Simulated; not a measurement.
# CuCl2 (I4/mmm): notebook

One crystal, CuCl2, is run at these levels: r2SCAN, PBE; tasks: single point, equation of state, phonons.

Program: an electronic-structure code. These are calculated values, not measurements. Logs are shortened: lines on timing, memory, paths and dates and some standing lists are left out, and cuts for length are marked.

## 1. Starting point

Symmetry: I4/mmm, No. 139, tetragonal system. Conventional cell: a = 4.510 Å, b = 4.510 Å, c = 13.720 Å, α = 90.00°, β = 90.00°, γ = 90.00°. Cu (site symmetry 4/mmm) has 4 Cl at 2.25 Å as nearest neighbours. Around Cl (site symmetry mmm) lie 2 Cu at 2.25 Å.

Measurements of this composition are mostly on another form, of space group No. 12.

## 2. Single point, r2SCAN, 43.71 Å³/atom (volume scaled by 0.94)

input.yaml reads:

```yaml
crystal:
  lattice:
    - [-2.2088285535, 2.2088285535, 6.7198656859]
    - [2.2088285535, -2.2088285535, 6.7198656859]
    - [2.2088285535, 2.2088285535, -6.7198656859]
  atoms:
    - { symbol: Cu, position: [0.0, 0.0, 0.0] }
    - { symbol: Cl, position: [0.0, 0.5, 0.5] }
    - { symbol: Cl, position: [0.5, 0.0, 0.5] }
hamiltonian:
  xc: r2scan
  pseudopotentials: { kind: paw }
kpoints:
  mp_grid: { grid: [8, 8, 8] }
scf:
  occupations: { method: fermi_dirac, width: 0.05 }
output:
  forces: true
  stress: true
  eigenvalues: true
```

Potentials or basis: built-in PAW.

Launch:

```console
dft run input.yaml --threads 2 --pin off --max-ram 5632MiB --backend cpu --events-out ev --progress --plain --runs-dir out
```

The log of the run:

```text
Warning: RAYON_NUM_THREADS=2 ignored (pool sized by the plan → 2); use --threads N
basis.fft_grid_basis auto: the FFT boxes are laid along the combinations [[1, 0, 1], [0, 1, 1], [0, 0, 1]] of the cell's own vectors, 4.418, 4.418 and 7.410 Å long. The dense box has 36×36×60 points. Along the cell's own vectors, as sized, it would have 60×60×60, 2.78 times as many. Of the 16 symmetry operations that the crystal satisfies within crystal.symmetry.tolerance (time reversal apart; of a slab, those that keep its plane) the dense box along the cell's own vectors carries 16, and the one as laid loses 12 of those. basis.fft_grid_basis: typed keeps the cell's own vectors: state it where this run's energies or levels are differenced outside the engine with another run's, or held beside a run that keeps those vectors.
Engine: dft, x86_64-unknown-linux-gnu
Pseudopotentials: kind: paw
Pseudopotential: Cu, paw, valence charge 19, recommended cutoff 500 eV (meta_gga), Cu.paw
Pseudopotential: Cl, paw, valence charge 7, recommended cutoff 500 eV (meta_gga), Cl.paw
Functional definition: r2SCAN
  parameter k0 = 0.174
  parameter k1 = 0.065
  parameter a1 = 4.9479
  exchange = r2scan_x(k0 = k0, k1 = k1, a1 = a1)
  correlation = r2scan_c
Crystal: 3 atoms, lattice volume = 131.143 Å³
Basis set: ecut = 500 eV, 3301 PW (Γ), FFT grids on a1+a3, a2+a3, a3, exchange–correlation on 144×144×240 points (64 copies of the dense FFT grid, shifted against one another)
Bands: 21, of which v1, the nominal top of the filled ones, is band 17 counted from 1 (16 counted from 0)
Symmetry: 16 space group operations
Space group: I4/mmm (ITA 139), of the structure as read, at distance tolerance 5.1e-5 Å
k-points: 59 of 512
Non-local potential: Cu, projectors of the file, l = 0: 3, l = 1: 2, l = 2: 3, l = 3: 1
Non-local potential: Cl, projectors of the file, l = 0: 2, l = 1: 2, l = 2: 2
PAW form: soft (Blöchl's): semilocal exchange-correlation on the pseudo side does not see the compensation charge
PAW frozen core: Cu, regenerated for the run's functional (the file was generated under x = pbe(κ = 0.804, μ = 0.2195149727645171), c = pbe(β = 0.06672455060314922))
PAW frozen core: Cl, regenerated for the run's functional (the file was generated under x = pbe(κ = 0.804, μ = 0.2195149727645171), c = pbe(β = 0.06672455060314922))
PAW one-centre angular grid: Cu, 590 points (default); XC on 160 Gauss nodes
PAW one-centre angular grid: Cl, 302 points (default); XC on 160 Gauss nodes
Initial density: superposition of atomic densities (neutral atoms: chi_scale 0, normalization atom), corrected by the library's trained network
Initial wavefunctions: pseudopotential atomic-orbital guess
Functional: x = r2scan, c = r2scan; τ floored in thin density (d = 2e-4 eV/Å³)
SCF iter   1: F=—  HF=-8799.597415 eV  |F-HF|=—  |Δ(HF+E_count)|=         —  Δρ=1.85e-2  dr2=2.94e-1  dr2_τ=8.27e-3  ethr=1.77e-3  ⟨swp⟩=7.4  Hψ=6943  notcnv=0
preconditioner: auto → LDOS  [insulator: Δε(μ)=0.179 eV  Ē_g=11.478 eV  σ=0.050 eV  W_gap=0.58  n_scr=24 (ndim 8)  ℏωp=16.2 eV  f_vac=0.514  D(μ)=1.10/eV (n_scr^D=2)  ε∞_Penn≈3.0  β→1.0]
SCF iter   2: F=—  HF=-8799.641463 eV  |F-HF|=—  |Δ(HF+E_count)|=   4.40e-2  Δρ=2.24e-2  dr2=4.21e-1  dr2_τ=7.09e-3  ethr=8.92e-4  ⟨swp⟩=2.8  Hψ=2906  notcnv=0  defer=10
SCF iter   3: F=—  HF=-8799.572578 eV  |F-HF|=—  |Δ(HF+E_count)|=   6.89e-2  Δρ=1.17e-3  dr2=6.91e-4  dr2_τ=2.65e-4  ethr=8.92e-4  ⟨swp⟩=2.0  Hψ=1928  notcnv=0  defer=10
SCF iter   4: F=—  HF=-8799.574835 eV  |F-HF|=—  |Δ(HF+E_count)|=   2.26e-3  Δρ=6.74e-4  dr2=4.24e-4  dr2_τ=7.41e-6  ethr=2.09e-6  ⟨swp⟩=2.4  Hψ=2975  notcnv=0  defer=10
SCF iter   5: F=—  HF=-8799.574874 eV  |F-HF|=—  |Δ(HF+E_count)|=   3.93e-5  Δρ=9.88e-5  dr2=9.07e-6  dr2_τ=4.77e-7  ethr=1.28e-6  ⟨swp⟩=2.0  Hψ=1880  notcnv=0  defer=10
SCF iter   6: F=—  HF=-8799.574909 eV  |F-HF|=—  |Δ(HF+E_count)|=   3.48e-5  Δρ=1.96e-5  dr2=4.52e-7  dr2_τ=1.58e-8  ethr=2.75e-8  ⟨swp⟩=2.0  Hψ=1999  notcnv=0  defer=10
SCF iter   7: F=-8799.574909 eV  HF=-8799.574909 eV  |F-HF|=8.94e-9  |Δ(HF+E_count)|=   4.87e-7  Δρ=3.07e-6  dr2=6.69e-9  dr2_τ=5.63e-10  ethr=3.03e-10  ⟨swp⟩=8.4  Hψ=6037  notcnv=0
SCF 1 converged in 7 iterations: F = -8799.574909 eV  dr2 = 6.69e-9
SCF converged after 7 iterations
Free energy (F): -8799.574909 eV
Harris-Foulkes:  -8799.574909 eV  (|F-HF|=8.94e-9)
Internal energy: -8799.556116 eV  (E = F + TS)
E sigma→0 (E₀):  -8799.565512 eV
Entropy (-TS):   -0.018794 eV (-6.265 meV/atom)
Fermi energy:    -1.626775 eV
--- Per-component energies (eV) ---
  E_band       = -822.192925
  E_kinetic    = 619.524240
  E_local      = -9421.660188  (includes V_loc(G=0)·N_el)
  E_nonlocal   = 457.949893
  E_hartree    = 4188.758589
  E_xc         = -289.317153
  E_vxc        = -390.046323  (∫ρ·V_xc dr)
  E_paw        = -3014.911515  (= ΣΔE_a)
  E_vpaw       = -488.317911  (= ΣTr[D̂ρ^β])
  E_aug_tail   = 0.000204  (compensation charges beyond the density's cutoff)
  E_vtau       = 22.836528  (kinetic-family band-sum trace: ∫τ·v_τ [+ j·A + Jᵃ·Aᵃ] dr)
  E_ewald      = -1339.326264
  E_core_change = -0.573922  (= ΣΔE_core)
  E_smearing   = -0.018794  (= −TS)
  E_closure    = -0.000000  (closes the sum)
  Σ components = -8799.574909   (vs F -8799.574909, Δ=0.00e0)
--- Forces (eV/Å), atoms counted from 1 ---
  atom   1  Cu     0.00000000     0.00000000     0.00000000
  atom   2  Cl     0.00000000     0.00000000    -0.00000000
  atom   3  Cl    -0.00000000     0.00000000    -0.00000000
  max |Σ_I F_I| component: 9.15e-29 eV/Å
--- Stress (GPa, compression-positive) ---
        2.056988       0.000000       0.000000
        0.000000       2.056988       0.000000
        0.000000       0.000000      -0.014404
  P = ⅓ Tr σ = 1.3665 GPa (13.665 kbar)
--- Band table (eV; the first three rows and the last of 59) ---
  k-point 0: bands = ["-117.2596", "-73.2820", "-73.2820", "-72.7296", "-17.2772", "-15.9458", "-5.9010", "-5.9010", "-4.3993", "-4.0312", "-3.5003", "-3.5003", "-3.3691", "-3.2301", "-2.8720", "-2.4495", "-2.4495", "2.1987", "4.5335", "7.0123", "7.9901"]
  k-point 1: bands = ["-117.2596", "-73.2820", "-73.2820", "-72.7296", "-17.1683", "-16.0204", "-6.2560", "-5.9612", "-4.4456", "-4.3046", "-3.7664", "-3.3106", "-3.1956", "-3.1928", "-2.6744", "-2.6573", "-2.0466", "2.8647", "4.8233", "6.4768", "8.4473"]
  k-point 2: bands = ["-117.2596", "-73.2821", "-73.2821", "-72.7296", "-16.8848", "-16.1920", "-7.0526", "-6.1385", "-5.1167", "-4.5130", "-4.1658", "-3.0753", "-2.8608", "-2.8058", "-2.5529", "-2.3785", "-1.1302", "4.2824", "5.3527", "5.7326", "8.0033"]
  k-point 58: bands = ["-117.2596", "-73.2820", "-73.2820", "-72.7296", "-17.2770", "-15.9458", "-5.9013", "-5.9013", "-4.4180", "-4.0312", "-3.5001", "-3.5001", "-3.3691", "-3.2270", "-2.8690", "-2.4494", "-2.4494", "2.2885", "4.9483", "6.1940", "8.6666"]
```

It took 14 s on 2 threads of Intel Xeon at 2.70GHz, shared host; peak memory 0.82 GiB.

Results:

```
Free energy            : -8799.5749 eV
Pressure               : 1.4 GPa
Band gap on the k mesh : none (metal or under the smearing width)
```

Caveat: an odd number of electrons without spin polarisation forces a metal; a magnetic or distorted state may lie lower; the run has no spin polarisation; semilocal functionals often make such compounds metallic where correlation or magnetic order opens a gap, which also shifts bond lengths; the PAW data sets come from PBE, with cores solved anew for the run's functional, which leaves a small shift of forces and pressure.

## 3. Single point, r2SCAN, 44.64 Å³/atom (volume scaled by 0.96)

Edit input.yaml of step 2 so:

```diff
@@ -2,5 +2,5 @@
   lattice:
-    - [-2.2088285535, 2.2088285535, 6.7198656859]
-    - [2.2088285535, -2.2088285535, 6.7198656859]
-    - [2.2088285535, 2.2088285535, -6.7198656859]
+    - [-2.2243841967, 2.2243841967, 6.7671902429]
+    - [2.2243841967, -2.2243841967, 6.7671902429]
+    - [2.2243841967, 2.2243841967, -6.7671902429]
   atoms:
@@ -20 +20,5 @@
   eigenvalues: true
+  write_density: true
+  write_potential: true
+  elf: true
+  volumetric_format: npy
```

Potentials or basis: built-in PAW.

Launch:

```console
dft run input.yaml --threads 2 --pin off --max-ram 5632MiB --backend cpu --events-out ev --progress --plain --runs-dir out
```

Run time: 24 s. Hardware: 2 threads of Intel Xeon at 2.70GHz, shared host; peak memory 1.5 GiB.

It converged, with:

```
Free energy            : -8799.5933 eV
Pressure               : 0.8 GPa
Band gap on the k mesh : none (metal or under the smearing width)
```

Caveat: an odd number of electrons without spin polarisation forces a metal; a magnetic or distorted state may lie lower; the run has no spin polarisation; semilocal functionals often make such compounds metallic where correlation or magnetic order opens a gap, which also shifts bond lengths; the PAW data sets come from PBE, with cores solved anew for the run's functional, which leaves a small shift of forces and pressure.

## 4. Single point, r2SCAN, 45.57 Å³/atom (volume scaled by 0.98)

Edit input.yaml of step 3 so:

```diff
@@ -2,5 +2,5 @@
   lattice:
-    - [-2.2243841967, 2.2243841967, 6.7671902429]
-    - [2.2243841967, -2.2243841967, 6.7671902429]
-    - [2.2243841967, 2.2243841967, -6.7671902429]
+    - [-2.2397252621, 2.2397252621, 6.8138619953]
+    - [2.2397252621, -2.2397252621, 6.8138619953]
+    - [2.2397252621, 2.2397252621, -6.8138619953]
   atoms:
```

Launch:

```console
dft run input.yaml --threads 2 --pin off --max-ram 5632MiB --backend cpu --events-out ev --progress --plain --runs-dir out
```

Run time: 20 s. Hardware: 2 threads of Intel Xeon at 2.70GHz, shared host; peak memory 1.5 GiB.

Results (log left out):

```yaml
Free_energy: -8799.6017 eV
Pressure: 0.2 GPa
Band_gap_on_the_k_mesh: none (metal or under the smearing width)
```

Caveat: an odd number of electrons without spin polarisation forces a metal; a magnetic or distorted state may lie lower; the run has no spin polarisation; semilocal functionals often make such compounds metallic where correlation or magnetic order opens a gap, which also shifts bond lengths; the PAW data sets come from PBE, with cores solved anew for the run's functional, which leaves a small shift of forces and pressure.

(Part 1 of 2 ends here.)
